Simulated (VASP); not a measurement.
Wanted: the native input for a VASP 6.6.1 run.

```yaml
Task: single point
Functional: PBE
Potentials_or_basis: VASP PAW PBE potentials, release 64 (Zn, Se, S)
Cutoff: 520 eV
k_mesh: 8 × 8 × 6
Occupations: gaussian, width 0.02 eV
Spin: no spin polarisation
Dipole_correction: no
Further_INCAR_settings: ALGO = Fast; EDIFF = 1e-06; NBANDS = 26
```

The structure of Zn2SeS lies in POSCAR:

```
Zn2SeS
1.0
    3.9502839374      0.0000000000      0.0000000000
    0.0000000000      3.9502839374      0.0000000000
    0.0000000000      0.0000000000      5.7542698621
Zn Se S
2 1 1
Direct
    0.5000000000      0.0000000000      0.7626038232
    0.0000000000      0.5000000000      0.2373961768
    0.0000000000      0.0000000000      0.5000000000
    0.5000000000      0.5000000000      0.0000000000
```

The cell comes from a database or a generator and needn't be the stable form of this composition.

The input as run:

INCAR

```
PREC = Accurate
ENCUT = 520
EDIFF = 1E-6
ISMEAR = 0
SIGMA = 0.02
LREAL = False
LASPH = True
NELM = 100
ALGO = Fast
ISIF = 2
LWAVE = False
LCHARG = False
GGA = PE
NBANDS = 26
```

KPOINTS

```
Automatic mesh
0
Gamma
  8 8 6
```

Potentials or basis: VASP PAW PBE potentials, release 64 (Zn, Se, S).

Command:

```bash
$ cat potpaw_PBE.64/Zn/POTCAR potpaw_PBE.64/Se/POTCAR potpaw_PBE.64/S/POTCAR > POTCAR
$ mpirun -np 1 vasp_std > vasp.out
```

Results of the run:

```yaml
Pressure: -1.5 GPa
Band_gap_on_the_k_mesh: 1.33 eV, direct
```

It took 96 s on 1 thread of Intel(R) Xeon(R) Platinum 8559C (Emerald Rapids) (shared host), peak memory 0.29 GiB.
